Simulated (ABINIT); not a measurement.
# HgS (F-43m) in ABINIT: further runs

The runs below take HgS through single point, relaxation of cell and atoms, with PBEsol, PBE.

All numbers are computed with ABINIT 10.8.3 (patched build); they aren't measurements. Logs are shortened: lines on timing, memory, paths and dates and some standing lists are left out, and cuts for length are marked. The log counts tension as positive stress, the text compression.

### Step 1. Starting point

Symmetry: F-43m, No. 216, cubic system. Conventional cell: a = 5.852 Å, b = 5.852 Å, c = 5.852 Å, α = 90.00°, β = 90.00°, γ = 90.00°. Hg (site symmetry -43m) has 4 S at 2.53 Å as nearest neighbours. S (site symmetry -43m) has 4 Hg at 2.53 Å as nearest neighbours.

Measurements of this composition are mostly on another form, of space group No. 152.

### Step 2. Single point, PBEsol

Input file run.abi:

```
# Pseudopotentials
pp_dirpath "./"
pseudos "Hg.upf, S.upf"

# Structure
acell 3*1.0 Angstrom
rprim
     0.0000000000     2.9258500000     2.9258500000
     2.9258500000     0.0000000000     2.9258500000
     2.9258500000     2.9258500000     0.0000000000
ntypat 2
znucl 80 16
natom 2
typat 1 2
xred
     0.0000000000     0.0000000000     0.0000000000
     0.7500000000     0.7500000000     0.7500000000

# Plane-wave basis
ecut 789.130201 eV

# k points
kptopt 1
ngkpt 6 6 6
nshiftk 1
shiftk 0.0 0.0 0.0

# Exchange and correlation
ixc -116133

# Bands and occupations
nband 17
occopt 3
tsmear 0.00183747

# SCF cycle
nstep 100
tolvrs 1.0e-10

# Output
iomode 3
prtwf 0
prteig 0
prtebands 0
prtden 1
prtvha 1
prtvclmb 1
prtpot 1
prtelf 1
```

Potentials or basis: PseudoDojo NC SR PBEsol v0.4.1 standard.

Command:

```console
abinit run.abi > log 2>&1
```

run.abo:

```text
.Version 10.8.3 of ABINIT
 Symmetries : space group F-4 3 m (#216); Bravais cF (face-center cubic)
================================================================================
 Values of the parameters that define the memory need of the present run
     intxc =       0    ionmov =       0      iscf =       7    lmnmax =       7
     lnmax =       7     mgfft =      40  mpssoang =       4    mqgrid =    3001
     natom =       2  nloc_mem =       1    nspden =       1   nspinor =       1
    nsppol =       1      nsym =      24    n1xccc =    2501    ntypat =       2
    occopt =       3   xclevel =       2
       mpw =        2553          nfft =       64000          nkpt =          16
================================================================================
================================================================================

--------------------------------------------------------------------------------
------------- Echo of variables that govern the present computation ------------
--------------------------------------------------------------------------------
 -outvars: echo values of preprocessed input variables --------
            acell      1.8897261259E+00  1.8897261259E+00  1.8897261259E+00 Bohr
              amu      2.00590000E+02  3.20660000E+01
             ecut      2.90000000E+01 Hartree
              ixc     -116133
         kptrlatt        6    0    0      0    6    0      0    0    6
          kptrlen      4.69155890E+01
            natom           2
            nband          17
            ngfft          40      40      40
             nkpt          16
            nstep         100
             nsym          24
           ntypat           2
           occopt           3
        prtebands           0
           prteig           0
           prtelf           1
           prtpot           1
         prtvclmb           1
           prtvha           1
            prtwf           0
            rprim      0.0000000000E+00  2.9258500000E+00  2.9258500000E+00
                       2.9258500000E+00  0.0000000000E+00  2.9258500000E+00
                       2.9258500000E+00  2.9258500000E+00  0.0000000000E+00
          spgroup         216
           tolvrs      1.00000000E-10
           tsmear      1.83747000E-03 Hartree
            typat      1  2
           xangst      0.0000000000E+00  0.0000000000E+00  0.0000000000E+00
                       4.3887750000E+00  4.3887750000E+00  4.3887750000E+00
            xcart      0.0000000000E+00  0.0000000000E+00  0.0000000000E+00
                       8.2935827782E+00  8.2935827782E+00  8.2935827782E+00
             xred      0.0000000000E+00  0.0000000000E+00  0.0000000000E+00
                       7.5000000000E-01  7.5000000000E-01  7.5000000000E-01
            znucl       80.00000   16.00000

================================================================================

 chkinp: Checking input parameters for consistency.

================================================================================
== DATASET  1 ==================================================================

--- !DatasetInfo
iteration_state: {dtset: 1, }
dimensions: {natom: 2, nkpt: 16, mband: 17, nsppol: 1, nspinor: 1, nspden: 1, mpw: 2553, }
cutoff_energies: {ecut:  29.0, pawecutdg:  -1.0, }
electrons: {nelect:   2.60000000E+01, charge:   0.00000000E+00, occopt:   3.00000000E+00, tsmear:   1.83747000E-03, }
meta: {optdriver: 0, ionmov: 0, optcell: 0, iscf: 7, paral_kgb: 0, }
...

 Real(R)+Recip(G) space primitive vectors, cartesian coordinates (Bohr,Bohr^-1):
 R(1)=  0.0000000  5.5290552  5.5290552  G(1)= -0.0904314  0.0904314  0.0904314
 R(2)=  5.5290552  0.0000000  5.5290552  G(2)=  0.0904314 -0.0904314  0.0904314
 R(3)=  5.5290552  5.5290552  0.0000000  G(3)=  0.0904314  0.0904314 -0.0904314
 Unit cell volume ucvol=  3.3805142E+02 bohr^3
 Angles (23,13,12)=  6.00000000E+01  6.00000000E+01  6.00000000E+01 degrees

 getcut: wavevector=  0.0000  0.0000  0.0000  ngfft=  40  40  40
         ecut(hartree)=     29.000   => boxcut(ratio)=   2.11023

--- Pseudopotential description ------------------------------------------------
- pspini: atom type   1  psp file is ./Hg.upf
12 -116133 3 -1 1246                          pspcod,pspxc,lmax,lloc,mmax
     nproj     2     2     2     1

- pspini: atom type   2  psp file is ./S.upf
12 -116133 2 -1 1146                          pspcod,pspxc,lmax,lloc,mmax
     nproj     2     2     2     0

   1.02032259E+03                                ecore*ucvol(ha*bohr**3)
--------------------------------------------------------------------------------

================================================================================

--- !BeginCycle
iteration_state: {dtset: 1, }
solver: {iscf: 7, nstep: 100, nline: 4, wfoptalg: 0, }
tolerances: {tolvrs: 1.00E-10, }
...

     iter   Etot(hartree)      deltaE(h)  residm     vres2
 ETOT  1  -177.39674635802    -1.774E+02 1.094E-01 1.428E+02
 ETOT  2  -177.57713810975    -1.804E-01 3.891E-03 2.887E+01
 ETOT  3  -177.58196132568    -4.823E-03 1.257E-02 6.244E-01
 ETOT  4  -177.58206737308    -1.060E-04 3.992E-04 5.384E-02
 ETOT  5  -177.58207147568    -4.103E-06 7.504E-04 8.716E-03
 ETOT  6  -177.58207195290    -4.772E-07 5.215E-05 3.715E-04
 ETOT  7  -177.58207196998    -1.708E-08 3.105E-05 4.471E-06
 ETOT  8  -177.58207197008    -1.043E-10 1.104E-05 6.632E-07
 ETOT  9  -177.58207197016    -7.574E-11 3.072E-06 1.324E-08
 ETOT 10  -177.58207197017    -7.191E-12 2.248E-06 6.321E-11

 At SCF step   10       vres2   =  6.32E-11 < tolvrs=  1.00E-10 =>converged.

 Compute ELF
--------------------------------------------------------------------------------

 Compute kinetic energy density

 Compute gradient of the electron density
 Electron Localization Function (ELF) [min:0;max:1]
)     Maximum=    8.7763E-01  at reduced coord.    0.8250    0.8250    0.8250
)     Minimum=    2.0499E-08  at reduced coord.    0.7500    0.7500    0.7500
   Integrated=    9.8557E+01

--------------------------------------------------------------------------------
 End of ELF section

 Cartesian components of stress tensor (hartree/bohr^3)
  sigma(1 1)= -1.41425510E-05  sigma(3 2)=  0.00000000E+00
  sigma(2 2)= -1.41425510E-05  sigma(3 1)=  0.00000000E+00
  sigma(3 3)= -1.41425510E-05  sigma(2 1)=  0.00000000E+00

--- !ResultsGS
iteration_state: {dtset: 1, }
comment   : Summary of ground state results
lattice_vectors:
- [  0.0000000,   5.5290552,   5.5290552, ]
- [  5.5290552,   0.0000000,   5.5290552, ]
- [  5.5290552,   5.5290552,   0.0000000, ]
lattice_lengths: [   7.81926,    7.81926,    7.81926, ]
lattice_angles: [ 60.000,  60.000,  60.000, ] # degrees, (23, 13, 12)
lattice_volume:   3.3805142E+02
convergence: {deltae: -7.191E-12, res2:  6.321E-11, residm:  2.248E-06, diffor: null, }
etotal    :  -1.77582072E+02
entropy   :   0.00000000E+00
fermie    :   1.87706678E-01
cartesian_stress_tensor: # hartree/bohr^3
- [ -1.41425510E-05,   0.00000000E+00,   0.00000000E+00, ]
- [  0.00000000E+00,  -1.41425510E-05,   0.00000000E+00, ]
- [  0.00000000E+00,   0.00000000E+00,  -1.41425510E-05, ]
pressure_GPa:   4.1609E-01
xred      :
- [  0.0000E+00,   0.0000E+00,   0.0000E+00, Hg]
- [  7.5000E-01,   7.5000E-01,   7.5000E-01,  S]
cartesian_forces: # hartree/bohr
- [ -3.80468093E-31,  -3.80468093E-31,   1.14140428E-30, ]
- [  3.80468093E-31,   3.80468093E-31,  -1.14140428E-30, ]
force_length_stats: {min:   1.26186991E-30, max:   1.26186991E-30, mean:   1.26186991E-30, }
...

 Integrated electronic density in atomic spheres:
 ------------------------------------------------
 Atom  Sphere_radius  Integrated_density
    1        2.00000         16.51446098
    2        2.00000          3.85059892
================================================================================

 ----iterations are completed or convergence reached----

 Mean square residual over all n,k,spin=   88.794E-10; max=  22.481E-07
 reduced coordinates (array xred) for    2 atoms
       0.000000000000      0.000000000000      0.000000000000
       0.750000000000      0.750000000000      0.750000000000
 rms dE/dt=  5.9500E-30; max dE/dt=  8.4145E-30; dE/dt below (all hartree)
    1       0.000000000000      0.000000000000      0.000000000000
    2       0.000000000000      0.000000000000     -0.000000000000

 cartesian coordinates (angstrom) at end:
    1      0.00000000000000     0.00000000000000     0.00000000000000
    2      4.38877500000000     4.38877500000000     4.38877500000000

 cartesian forces (hartree/bohr) at end:
    1     -0.00000000000000    -0.00000000000000     0.00000000000000
    2      0.00000000000000     0.00000000000000    -0.00000000000000
 frms,max,avg= 7.2854093E-31 1.1414043E-30   0.000E+00  0.000E+00  0.000E+00 h/b

 cartesian forces (eV/Angstrom) at end:
    1     -0.00000000000000    -0.00000000000000     0.00000000000000
    2      0.00000000000000     0.00000000000000    -0.00000000000000
 frms,max,avg= 3.7463081E-29 5.8693368E-29   0.000E+00  0.000E+00  0.000E+00 e/A
 length scales=  1.889726125908  1.889726125908  1.889726125908 bohr
              =  1.000000000000  1.000000000000  1.000000000000 angstroms
 Fermi (or HOMO) energy (hartree) =   0.18771   Average Vxc (hartree)=  -0.36392
 Eigenvalues (hartree) for nkpt=  16  k points:
 kpt#   1, nband= 17, wtk=  0.00463, kpt=  0.0000  0.0000  0.0000 (reduced coord)
  -4.02156   -2.12117   -2.12117   -2.12117   -0.30228   -0.07532   -0.07532   -0.07532
  -0.04150   -0.04150    0.16575    0.18632    0.18632    0.18632    0.40320    0.40320
   0.40320
      occupation numbers for kpt#   1
   2.00000    2.00000    2.00000    2.00000    2.00000    2.00000    2.00000    2.00000
   2.00000    2.00000    1.99999    1.36150    1.36150    1.36150    0.00000    0.00000
   0.00000
 prteigrs : prtvol=0 or 1, do not print more k-points.

--- !EnergyTerms
iteration_state     : {dtset: 1, }
comment             : Components of total free energy in Hartree
kinetic             :  5.15156256449497E+01
hartree             :  5.28906206196835E+01
xc                  : -3.05827675986867E+01
Ewald energy        : -9.90885614088519E+01
psp_core            :  3.01824670067328E+00
local_psp           : -1.62826456872436E+02
non_local_psp       :  7.49125797945864E+00
internal            : -1.77582034935210E+02
'-kT*entropy'       : -3.70349578972083E-05
total_energy        : -1.77582071970168E+02
total_energy_eV     : -4.83225435074183E+03
band_energy         : -2.12954153307946E+01
...

 Cartesian components of stress tensor (hartree/bohr^3)
  sigma(1 1)= -1.41425510E-05  sigma(3 2)=  0.00000000E+00
  sigma(2 2)= -1.41425510E-05  sigma(3 1)=  0.00000000E+00
  sigma(3 3)= -1.41425510E-05  sigma(2 1)=  0.00000000E+00

-Cartesian components of stress tensor (GPa)         [Pressure=  4.1609E-01 GPa]
- sigma(1 1)= -4.16088215E-01  sigma(3 2)=  0.00000000E+00
- sigma(2 2)= -4.16088215E-01  sigma(3 1)=  0.00000000E+00
- sigma(3 3)= -4.16088215E-01  sigma(2 1)=  0.00000000E+00

== END DATASET(S) ==============================================================
================================================================================

 -outvars: echo values of variables after computation  --------
            acell      1.8897261259E+00  1.8897261259E+00  1.8897261259E+00 Bohr
           etotal     -1.7758207197E+02
            fcart     -3.8046809265E-31 -3.8046809265E-31  1.1414042780E-30
                       3.8046809265E-31  3.8046809265E-31 -1.1414042780E-30
            rprim      0.0000000000E+00  2.9258500000E+00  2.9258500000E+00
                       2.9258500000E+00  0.0000000000E+00  2.9258500000E+00
                       2.9258500000E+00  2.9258500000E+00  0.0000000000E+00
           strten     -1.4142550979E-05 -1.4142550979E-05 -1.4142550979E-05
                       0.0000000000E+00  0.0000000000E+00  0.0000000000E+00
           xangst      0.0000000000E+00  0.0000000000E+00  0.0000000000E+00
                       4.3887750000E+00  4.3887750000E+00  4.3887750000E+00
             xred      0.0000000000E+00  0.0000000000E+00  0.0000000000E+00
                       7.5000000000E-01  7.5000000000E-01  7.5000000000E-01
 Calculation completed.
```

It took 25 s on 1 thread of Arm Neoverse V1, shared host; peak memory 0.08 GiB.

What came out:

- Free energy: -4832.2544 eV
- Pressure: 0.4 GPa
- Band gap on the k mesh: none (metal or under the smearing width)
- Valence electrons inside the program's atomic spheres: Hg 16.51; S 3.85

The run has no spin-orbit coupling, so splittings on Hg are missing.

### Step 3. Relaxation of cell and atoms, PBEsol

Input file run.abi:

```
# Pseudopotentials
pp_dirpath "./"
pseudos "Hg.upf, S.upf"

# Structure
acell 4.1377767515 4.1377767515 4.1377767515 Angstrom
rprim
     0.0000000000     0.7071067812     0.7071067812
     0.7071067812     0.0000000000     0.7071067812
     0.7071067812     0.7071067812     0.0000000000
ntypat 2
znucl 80 16
natom 2
typat 1 2
chkprim 0
chksymtnons 0
tolsym 1.0e-6
xred
            0.0            0.0            0.0
            3/4            3/4            3/4

# Plane-wave basis
ecut 33.0
ecutsm 0.5

# k points
kptopt 1
ngkpt 6 6 6
nshiftk 1
shiftk 0.0 0.0 0.0

# Exchange and correlation
ixc -116133

# Bands and occupations
nband 17
occopt 3
tsmear 0.05 eV

# SCF cycle
nstep 80
tolvrs 1.0e-12

# Output
iomode 3
prteig 0
prtebands 0
prtwf 0
prtden 0

# Relaxation
ionmov 2
optcell 2
ntime 50
tolmxf 2.0e-5
dilatmx 1.08
```

Potentials or basis: PseudoDojo NC SR PBEsol v0.4.1 standard.

Command:

```console
abinit run.abi > log 2>&1
```

Run time: 2.5 min. Hardware: 1 thread of Arm Neoverse V1, shared host; peak memory 0.1 GiB.

It converged, with:

* Free energy: -4832.2628 eV
* Relaxed volume: 25.35 Å³/atom
* Relaxed cell: a = 4.154 Å, b = 4.154 Å, c = 4.154 Å, α = 60.00°, β = 60.00°, γ = 60.00°
* Space group after relaxing (to 0.05 Å): F-43m (No. 216)
* Energy gained by relaxing: 0.7 meV/atom
* Ionic steps: 4
* Pressure after relaxing: 0.0 GPa
* Band gap on the k mesh: none (metal or under the smearing width)

Step by step:
| step | energy change (eV) | largest force (eV/Å) | pressure (GPa) | volume (Å³) |
| --- | --- | --- | --- | --- |
| 1 | 0.0000 | 0.0000 | 0.74 | 50.09 |
| 2 | -0.0005 | 0.0000 | 0.60 | 50.21 |
| 3 | -0.0014 | 0.0000 | 0.01 | 50.69 |
| 4 | -0.0014 | 0.0000 | 0.00 | 50.70 |

Final structure:
```
Hg S
1.0
     0.00000    2.93755    2.93755
     2.93755    0.00000    2.93755
     2.93755    2.93755    0.00000
Hg S
1 1
Direct
  0.00000 0.00000 0.00000
  0.75000 0.75000 0.75000
```

The run has no spin-orbit coupling, so splittings on Hg are missing. Zero-point motion and thermal expansion aren't in these numbers.

[end of part 1 of 2]
